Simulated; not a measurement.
TiCo: equation of state with LDA

TiCo:

```xyz
2
Lattice="2.9861 0.0000 0.0000 0.0000 2.9861 0.0000 0.0000 0.0000 2.9861" Properties=species:S:1:pos:R:3 pbc="T T T"
Co    1.4931    1.4931    1.4931
Ti    0.0000    0.0000    0.0000
```

The cell comes from a database or a generator and needn't be the stable form of this composition.

```yaml
Program: an electronic-structure code
Task: equation of state
Functional: LDA
Potentials_or_basis: built-in PAW
Cutoff: 420 eV
Density_cutoff: 1680 eV
k_mesh: 9 × 9 × 9
Occupations: fermi-dirac, width 0.05 eV
Spin: collinear spin, ferromagnetic start
Starting_moments: "[2.0, 1.0] μB"
```

```yaml
Equilibrium_volume: "12.24 Å³/atom (rough: see the caveat)"
Bulk_modulus: 210 GPa (rough)
```

Energy against volume, from the lowest point:
```tsv
volume (Å³/atom)	energy (meV/atom)
12.515	0.00
12.781	10.63
13.047	27.26
13.313	49.24
13.580	75.95
13.846	106.89
14.112	141.62
```

All runs of the series together: 17 s on 2 threads of Arm Neoverse V2, with other jobs on the host.

Caveat: the minimum lies near or beyond the end of the volumes run.
